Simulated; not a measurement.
Field gradients of CaAlSiHO5 from run to run

Cell of run 1: a computed structure from the Materials Project (it need not be an observed phase), taken as it stands.

Space group P2_12_12_1 (No. 19); a = 5.7515, b = 7.1200, c = 8.6050 Å.

| site | Wyckoff | site symmetry | x | y | z |
| --- | --- | --- | --- | --- | --- |
| Ca | 4a | 1 | 0.4697 | 0.6363 | 0.1644 |
| Al | 4a | 1 | 0.2428 | 0.2377 | 0.0053 |
| Si | 4a | 1 | 0.9876 | 0.3791 | 0.3102 |
| H | 4a | 1 | 0.4799 | 0.4772 | 0.4931 |
| O17 | 4a | 1 | 0.4944 | 0.6044 | 0.4358 |
| O21 | 4a | 1 | 0.7583 | 0.3864 | 0.1929 |
| O25 | 4a | 1 | 0.4913 | 0.4300 | 0.9288 |
| O29 | 4a | 1 | 0.5722 | 0.7889 | 0.9329 |
| O33 | 4a | 1 | 0.2678 | 0.6486 | 0.7107 |

One atom of each set is listed.

All runs are DFT with the program (plane waves and PAW, scalar-relativistic unless spin–orbit coupling is named, Γ-centred meshes, Fermi–Dirac smearing where given) in this cell.

Run 1: PBE, atoms as given; 420 eV, 4×3×3 k-points, smearing 0.02 eV.
Run 2: r2SCAN, atoms as given; 500 eV, 4×3×3 k-points, smearing 0.02 eV.
Run 3: PBE, gradients read without the response of the cores, atoms as given; 420 eV, 4×3×3 k-points, smearing 0.02 eV.

```csv
run,Al V_zz (η),O17 V_zz (η),O33 V_zz (η)
1,2.60 (0.82),7.68 (0.67),6.69 (0.25)
2,?,?,?
3,2.58 (0.97),7.89 (0.67),6.89 (0.25)
```

V_zz in 10²¹ V/m²; 3 of the 9 sets of like atoms are followed.

(1) Estimate the row of run 2.

Answers

(1) Al: 2.54 (0.82); O17: 7.98 (0.66); O33: 6.73 (0.25). It lies nearest to run 3, from whose tensors on these sites it differs by 0.29 at most (largest principal value of the difference, on Al). Taken one at a time, the functional (r2SCAN with its higher cutoff) moves the tensors on these sites by up to 0.31 (largest principal value of the change, on O17), the response of the cores by 0.26 (Al).

With these PAW files V_zz is typically within 2 to 3 % of all-electron values, but misses above 10 % occur on Al. In run 2 the atoms aren't at the calculated equilibrium (largest force 0.48 eV/Å). The cell isn't the equilibrium one in run 2 (calculated pressure -6 GPa), and the entry's cell may itself be off.

Run times: 3 timed runs behind this (inputs of 36 atoms) took 1.8 to 3.6 min of wall time each, on one thread of Arm Neoverse V1. Launch command: `dft run input.yaml --threads 1 --pin off --max-ram 2560MiB --backend cpu --events-out ev --progress --plain --runs-dir out`. The hosts were shared with other jobs. The program was a development build.
